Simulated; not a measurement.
The system is TiPd2.

```
Pd Ti
1.0
    -1.63740    1.63740    4.38823
     1.63740   -1.63740    4.38823
     1.63740    1.63740   -4.38823
Pd Ti
2 1
Direct
  0.34314 0.34314 0.00000
  0.65687 0.65687 0.00000
  0.00000 0.00000 0.00000
```

The cell comes from a database or a generator and needn't be the stable form of this composition.

Base run:

* Program: an electronic-structure code
* Functional: PBE
* Potentials or basis: built-in PAW
* Cutoff: 420 eV (not typed: the program's choice for these potentials)
* k mesh: 11 × 11 × 11
* Occupations: gaussian, width 0.02 eV
* Spin: no spin polarisation

Its results: band gap on the k mesh none (metal or under the smearing width); pressure -1.0 GPa; largest force 0.045 eV/Å.

**Question.** The run is repeated on the same cell with these changes: functional from PBE to LDA; occupations from gaussian, width 0.02 eV to gaussian, width 0.05 eV. What comes out?

**Answer.** Band gap on the k mesh none (metal or under the smearing width); pressure -13.3 GPa; largest force 0.155 eV/Å.

Caveats: the PAW data sets come from PBE, with cores solved anew for the run's functional, which leaves a small shift of forces and pressure (some runs).

Wall times with 3 atoms in the input: PBE single point, 5.9 s; LDA single point, 6.5 s. They ran on one thread of Intel Xeon at 2.3 GHz. The times give a sense of scale, and aren't a controlled comparison. The hosts were shared, and the program was a development build.
